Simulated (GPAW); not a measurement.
# Mo3Ir (Pm-3n) in GPAW: a series of runs, part 2 of 2

GPAW 26.7.0. The steps go on from the part before.

### 3 Relaxation of cell and atoms, PBEsol, target pressure 30 GPa, at which the enthalpy is minimised

Contents of run.py:

```python
from ase import Atoms
from ase.filters import FrechetCellFilter
from ase.io import write
from ase.optimize import BFGS
from ase.units import GPa
from gpaw import GPAW, PW, setup_paths

setup_paths.insert(0, '.')

atoms = Atoms(['Ir', 'Ir', 'Mo', 'Mo', 'Mo', 'Mo', 'Mo', 'Mo'],
              cell=[[5.002782, 0.0, 0.0],
                    [0.0, 5.002782, 0.0],
                    [0.0, 0.0, 5.002782]],
              scaled_positions=[[0.0, 0.0, 0.0],
                                [0.5, 0.5, 0.5],
                                [0.0, 0.5, 0.75],
                                [0.0, 0.5, 0.25],
                                [0.75, 0.0, 0.5],
                                [0.25, 0.0, 0.5],
                                [0.5, 0.75, 0.0],
                                [0.5, 0.25, 0.0]],
              pbc=True)

calc = GPAW(mode=PW(600),
            xc='PBEsol',
            kpts={'size': (4, 4, 4), 'gamma': True},
            occupations={'name': 'fermi-dirac', 'width': 0.05},
            nbands=96,
            convergence={'density': 1e-05, 'forces': 0.0001},
            maxiter=150,
            txt='gpaw.txt')
atoms.calc = calc
opt = BFGS(FrechetCellFilter(atoms, scalar_pressure=30 * GPa), trajectory='relax.traj', logfile='-')
done = opt.run(fmax=0.02, steps=60)
calc.write('gs.gpw')
write('result.traj', atoms)
print('Converged:', done)
print('Cell:', atoms.cell.cellpar().round(4))
print('Volume:', round(atoms.get_volume(), 4))
print(atoms.get_scaled_positions().round(5))
```

Potentials or basis: PAW data sets generated in the run's folder for this functional, pw.

Started as:

```console
$ gpaw-setup -f PBEsol Ir Mo
$ OMP_NUM_THREADS=1 python run.py
```

gpaw.txt:

```text
__  _  _
 | _ |_)|_||  |
 |__||  | ||/\| - 26.7.0

Input parameters:
  mode=PW(ecut=600.0),
  convergence={'density': 1e-05, 'forces': 0.0001},
  kpts=MonkhorstPack(size=(4, 4, 4), gamma=True),
  maxiter=150,
  nbands=96,
  occupations=Occupations(name='fermi-dirac', width=0.05),
  xc=XC(name='PBEsol')

Diagonalizing LCAO Hamiltonian
Converting LCAO to pw mode
    .-----------.
   /|           |
  / |           |
 *Mo|           |
 |  |           |
 |  |   Ir      |
 |MoMo----Mo----.
 | /     Mo    /
 |/     Mo    /
 Ir----------*

Atoms  # Å, Bohr magnetons
|   | symbol |        x |        y |        z |    initial magnetic moments |
|---|--------|----------|----------|----------|-----------------------------|
| 0 |     Ir | 0.000000 | 0.000000 | 0.000000 | ( 0.0000,  0.0000,  0.0000) |
| 1 |     Ir | 2.501391 | 2.501391 | 2.501391 | ( 0.0000,  0.0000,  0.0000) |
| 2 |     Mo | 0.000000 | 2.501391 | 3.752086 | ( 0.0000,  0.0000,  0.0000) |
| 3 |     Mo | 0.000000 | 2.501391 | 1.250695 | ( 0.0000,  0.0000,  0.0000) |
| 4 |     Mo | 3.752086 | 0.000000 | 2.501391 | ( 0.0000,  0.0000,  0.0000) |
| 5 |     Mo | 1.250695 | 0.000000 | 2.501391 | ( 0.0000,  0.0000,  0.0000) |
| 6 |     Mo | 2.501391 | 3.752086 | 0.000000 | ( 0.0000,  0.0000,  0.0000) |
| 7 |     Mo | 2.501391 | 1.250695 | 0.000000 | ( 0.0000,  0.0000,  0.0000) |

Unit cell  # Å
| periodic |        x |        y |        z |  lengths |    angles |
|----------|----------|----------|----------|----------|-----------|
|      yes | 5.002782 | 0.000000 | 0.000000 | 5.002782 | 90.000000 |
|      yes | 0.000000 | 5.002782 | 0.000000 | 5.002782 | 90.000000 |
|      yes | 0.000000 | 0.000000 | 5.002782 | 5.002782 | 90.000000 |

Number of symmetries: 24
Symmetry operations  # r_c * U_cc + t_c -> r_c
|    | kind |            matrix            |
|----|------|------------------------------|
|  0 |  E   |  1, 0, 0,  0, 1, 0,  0, 0, 1 |
|  1 |  σ   |  1, 0, 0,  0, 1, 0,  0, 0,-1 |
|  2 |  σ   |  1, 0, 0,  0,-1, 0,  0, 0, 1 |
[... 799 lines left out ...]
| 0 |     Ir |  0.000000 |  0.000000 |  0.000000 | ( 0.0000,  0.0000,  0.0000) |
| 1 |     Ir |  2.401639 |  2.401639 |  2.401639 | ( 0.0000,  0.0000,  0.0000) |
| 2 |     Mo |  0.000000 |  2.401639 |  3.602458 | ( 0.0000,  0.0000,  0.0000) |
| 3 |     Mo | -0.000000 |  2.401639 |  1.200820 | ( 0.0000,  0.0000,  0.0000) |
| 4 |     Mo |  3.602458 | -0.000000 |  2.401639 | ( 0.0000,  0.0000,  0.0000) |
| 5 |     Mo |  1.200820 |  0.000000 |  2.401639 | ( 0.0000,  0.0000,  0.0000) |
| 6 |     Mo |  2.401639 |  3.602458 |  0.000000 | ( 0.0000,  0.0000,  0.0000) |
| 7 |     Mo |  2.401639 |  1.200820 | -0.000000 | ( 0.0000,  0.0000,  0.0000) |

Unit cell  # Å
| periodic |         x |         y |        z |  lengths |    angles |
|----------|-----------|-----------|----------|----------|-----------|
|      yes |  4.803278 |  0.000000 | 0.000000 | 4.803278 | 90.000000 |
|      yes |  0.000000 |  4.803278 | 0.000000 | 4.803278 | 90.000000 |
|      yes | -0.000000 | -0.000000 | 4.803278 | 4.803278 | 90.000000 |

Number of symmetries: 24
Symmetry operations  # r_c * U_cc + t_c -> r_c
|    | kind |            matrix            |
|----|------|------------------------------|
|  0 |  E   |  1, 0, 0,  0, 1, 0,  0, 0, 1 |
|  1 |  σ   |  1, 0, 0,  0, 1, 0,  0, 0,-1 |
|  2 |  σ   |  1, 0, 0,  0,-1, 0,  0, 0, 1 |
|  3 |  C2  |  1, 0, 0,  0,-1, 0,  0, 0,-1 |
|  4 |  C3  |  0, 1, 0,  0, 0, 1,  1, 0, 0 |
|  5 |  S6  |  0, 1, 0,  0, 0, 1, -1, 0, 0 |
|  6 |  S6  |  0, 1, 0,  0, 0,-1,  1, 0, 0 |
|  7 |  C3  |  0, 1, 0,  0, 0,-1, -1, 0, 0 |
|  8 |  C3  |  0, 0, 1,  1, 0, 0,  0, 1, 0 |
[... 238 lines left out ...]
       Ir     Mo

Atoms  # Å, Bohr magnetons
|   | symbol |        x |         y |         z |    initial magnetic moments |
|---|--------|----------|-----------|-----------|-----------------------------|
| 0 |     Ir | 0.000000 |  0.000000 | -0.000000 | ( 0.0000,  0.0000,  0.0000) |
| 1 |     Ir | 2.403654 |  2.403654 |  2.403654 | ( 0.0000,  0.0000,  0.0000) |
| 2 |     Mo | 0.000000 |  2.403654 |  3.605480 | ( 0.0000,  0.0000,  0.0000) |
| 3 |     Mo | 0.000000 |  2.403654 |  1.201827 | ( 0.0000,  0.0000,  0.0000) |
| 4 |     Mo | 3.605480 | -0.000000 |  2.403654 | ( 0.0000,  0.0000,  0.0000) |
| 5 |     Mo | 1.201827 | -0.000000 |  2.403654 | ( 0.0000,  0.0000,  0.0000) |
| 6 |     Mo | 2.403654 |  3.605480 |  0.000000 | ( 0.0000,  0.0000,  0.0000) |
| 7 |     Mo | 2.403654 |  1.201827 | -0.000000 | ( 0.0000,  0.0000,  0.0000) |

Unit cell  # Å
| periodic |         x |         y |         z |  lengths |    angles |
|----------|-----------|-----------|-----------|----------|-----------|
|      yes |  4.807307 | -0.000000 | -0.000000 | 4.807307 | 90.000000 |
|      yes |  0.000000 |  4.807307 |  0.000000 | 4.807307 | 90.000000 |
|      yes | -0.000000 | -0.000000 |  4.807307 | 4.807307 | 90.000000 |

Number of symmetries: 24
Symmetry operations  # r_c * U_cc + t_c -> r_c
|    | kind |            matrix            |
|----|------|------------------------------|
|  0 |  E   |  1, 0, 0,  0, 1, 0,  0, 0, 1 |
|  1 |  σ   |  1, 0, 0,  0, 1, 0,  0, 0,-1 |
|  2 |  σ   |  1, 0, 0,  0,-1, 0,  0, 0, 1 |
|  3 |  C2  |  1, 0, 0,  0,-1, 0,  0, 0,-1 |
|  4 |  C3  |  0, 1, 0,  0, 0, 1,  1, 0, 0 |
|  5 |  S6  |  0, 1, 0,  0, 0, 1, -1, 0, 0 |
|  6 |  S6  |  0, 1, 0,  0, 0,-1,  1, 0, 0 |
|  7 |  C3  |  0, 1, 0,  0, 0,-1, -1, 0, 0 |
|  8 |  C3  |  0, 0, 1,  1, 0, 0,  0, 1, 0 |
[... 216 lines left out ...]
Forces  # eV/Ang
|        x |        y |        z |
|----------|----------|----------|
|  0.00000 | -0.00000 |  0.00000 |  # Ir   0
| -0.00000 |  0.00000 |  0.00000 |  # Ir   1
|  0.00000 |  0.00000 | -0.00000 |  # Mo   2
|  0.00000 |  0.00000 |  0.00000 |  # Mo   3
| -0.00000 |  0.00000 |  0.00000 |  # Mo   4
|  0.00000 |  0.00000 |  0.00000 |  # Mo   5
| -0.00000 | -0.00000 |  0.00000 |  # Mo   6
|  0.00000 |  0.00000 |  0.00000 |  # Mo   7

# Writing to gs.gpw (mode='')
```

stdout:

```text
Step          Energy          fmax
BFGS:    0      -70.124037        3.888554
BFGS:    1      -70.719976        3.277635
BFGS:    2      -71.970699        0.849885
BFGS:    3      -72.049168        0.090057
BFGS:    4      -72.050353        0.002071
Converged: True
Cell: [ 4.8073  4.8073  4.8073 90.     90.     90.    ]
Volume: 111.0978
[[0.   0.   0.  ]
 [0.5  0.5  0.5 ]
 [0.   0.5  0.75]
 [0.   0.5  0.25]
 [0.75 0.   0.5 ]
 [0.25 0.   0.5 ]
 [0.5  0.75 0.  ]
 [0.5  0.25 0.  ]]
```

Run time: 10 min. Hardware: 1 thread of Arm Neoverse V1, shared host; peak memory 0.44 GiB.

Results:

```yaml
Free_energy: -92.8529 eV
Relaxed_volume: 13.89 Å³/atom
Relaxed_cell: a = 4.807 Å, b = 4.807 Å, c = 4.807 Å, α = 90.00°, β = 90.00°, γ = 90.00°
Space_group_after_relaxing_to_0.05_Å: Pm-3n (No. 223)
Energy_change_on_relaxing_the_enthalpy_is_what_falls: +88.5 meV/atom
Ionic_steps: 5
Pressure_after_relaxing: 30.0 GPa
Band_gap_on_the_k_mesh: none (metal or under the smearing width)
```

The path:
```tsv
step	energy change (eV)	largest force (eV/Å)	pressure (GPa)	volume (Å³)
1	0.0000	0.0000	-9.81	125.21
2	-0.1132	0.0000	-4.26	122.63
3	0.2904	0.0000	20.42	113.77
4	0.7615	0.0000	31.04	110.82
5	0.7083	0.0000	29.98	111.10
```

Final structure:
```xyz
8
Lattice="4.8073 0.0000 0.0000 0.0000 4.8073 0.0000 0.0000 0.0000 4.8073" Properties=species:S:1:pos:R:3 pbc="T T T"
Ir    0.0000    0.0000    0.0000
Ir    2.4037    2.4037    2.4037
Mo    0.0000    2.4037    3.6055
Mo    0.0000    2.4037    1.2018
Mo    3.6055    0.0000    2.4037
Mo    1.2018    0.0000    2.4037
Mo    2.4037    3.6055    0.0000
Mo    2.4037    1.2018    0.0000
```

Caveat: the real-space grid changes only in steps as the cell moves.
